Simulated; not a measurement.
Crystal: CaMn2As2.

```
CELL_PARAMETERS angstrom
4.00034 0.00000 0.00000
-2.00017 3.46439 0.00000
0.00000 0.00000 6.99554
ATOMIC_POSITIONS crystal
As 0.33333 0.66667 0.27090
As 0.66667 0.33333 0.72910
Mn 0.66667 0.33333 0.38413
Mn 0.33333 0.66667 0.61587
Ca 0.00000 0.00000 0.00000
```

The cell is a database's computed one.

| Quantity | Value |
| --- | --- |
| Program | unnamed code |
| Task | relaxation of cell and atoms |
| Functional | LDA |
| Potentials or basis | built-in PAW |
| Cutoff | 420 eV (not typed: the program's choice for these potentials) |
| k mesh | 8 × 8 × 4 |
| Occupations | fermi-dirac, width 0.05 eV |
| Spin | collinear spin, ferromagnetic start |
| Starting moments | [0.0, 0.0, 4.0, 4.0, 0.0] μB |

At the start: volume 19.39 Å³/atom.

Q: Where does the relaxation end?

A: It ends after 6 steps and the volume is 17.25 Å³/atom (-11.1 %); space group P-3m1 (No. 164, to 0.05 Å); moment 3.65 μB per cell.

Step by step:
```tsv
step	energy change (eV)	largest force (eV/Å)	volume (Å³)
1	0.0000	0.5970	96.95
2	-0.3099	0.6041	87.09
3	-0.3458	0.2589	85.70
4	-0.3534	0.0416	86.36
5	-0.3536	0.0017	86.23
6	-0.3521	0.0017	86.23
```

Final structure:
```yaml
crystal:
  lattice:
    - [3.81866, 0.00000, 0.00000]
    - [-1.90933, 3.30706, 0.00000]
    - [0.00000, 0.00000, 6.82820]
  atoms:
    - { symbol: As, position: [0.33333, 0.66667, 0.27190] }
    - { symbol: As, position: [0.66667, 0.33333, 0.72810] }
    - { symbol: Mn, position: [0.66667, 0.33333, 0.38884] }
    - { symbol: Mn, position: [0.33333, 0.66667, 0.61116] }
    - { symbol: Ca, position: [0.00000, 0.00000, 0.00000] }
```

Caveat: the plane-wave basis is chosen anew once the cell has moved, so the energies of steps on either side of that aren't comparable; only a ferromagnetic start was run, and an antiferromagnetic order may lie lower in energy; the PAW data sets come from PBE, with cores solved anew for the run's functional, which leaves a small shift of forces and pressure.

Cost: the LDA cell relaxation behind this (5 atoms in its input) took 24 s of wall time on 2 threads of AMD EPYC 9R45 (Zen 5), with a peak memory of 0.63 GiB. Launch command: `dft run input.yaml --threads 2 --pin off --max-ram 5632MiB --backend cpu --events-out ev --progress --plain --runs-dir out`. The host was shared, and the program was a development build.
